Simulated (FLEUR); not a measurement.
## Fe under changes of volume

One of the cells (9.857 Å³/atom); the others are scaled copies at fixed shape and fractional positions:

```
CELL_PARAMETERS angstrom
2.43416 0.00000 0.00000
-1.21708 2.10804 0.00000
0.00000 0.00000 3.84193
ATOMIC_POSITIONS crystal
Fe 0.66667 0.33333 0.75000
Fe 0.33333 0.66667 0.25000
```

This isn't the form of Fe at room conditions, which is bcc.

| Quantity | Value |
| --- | --- |
| Program | FLEUR MaX-R8.1 (later development tree) |
| Functional | r2SCAN |
| Potentials or basis | all-electron |
| Basis | FLAPW |
| Kmax | 4.85 1/bohr |
| k mesh | 12 × 12 × 7 |
| Occupations | fermi-dirac, width 0.05 eV |
| Spin | collinear spin, ferromagnetic start |
| Starting moments | [3.0, 3.0] μB |

```csv
volume (Å³/atom),energy over the lowest point (meV/atom),moment (μB per cell)
9.266,423.40,4.96
9.463,?,?
9.857,171.14,5.16
10.251,48.78,5.28
10.448,0.00,5.32
```

Question: What does the run at 9.463 Å³/atom give?

Answer: Energy over the lowest point 328.32 meV/atom; moment 4.99 μB per cell.

Worked out: A Birch-Murnaghan fit of order 2 (a polynomial in V^(-2/3)) to the other rows has no minimum within the range. It gives 328.85 meV/atom at 9.463 Å³/atom, against the run's 328.32. A parabola through the other rows of the moment, of slope 0.357 μB per Å³/atom there, gives 5.03 μB, against the run's 4.99.

Energies are extrapolated to zero smearing.

Caveats: the meta-GGA is that of a development version, with a GGA for the radial functions and cores and without core tails.

Timing: 5 timed runs behind this (r2SCAN equation of state; inputs of 2 atoms) took 3.4 to 3.8 min of wall time each (median 3.8 min), on one thread of Intel Xeon at 2.5 GHz (Skylake/Cascade Lake). Launch command: `inpgen -f crystal.txt -profile fastHighL; fleur_MPI`. The hosts were shared with other jobs.
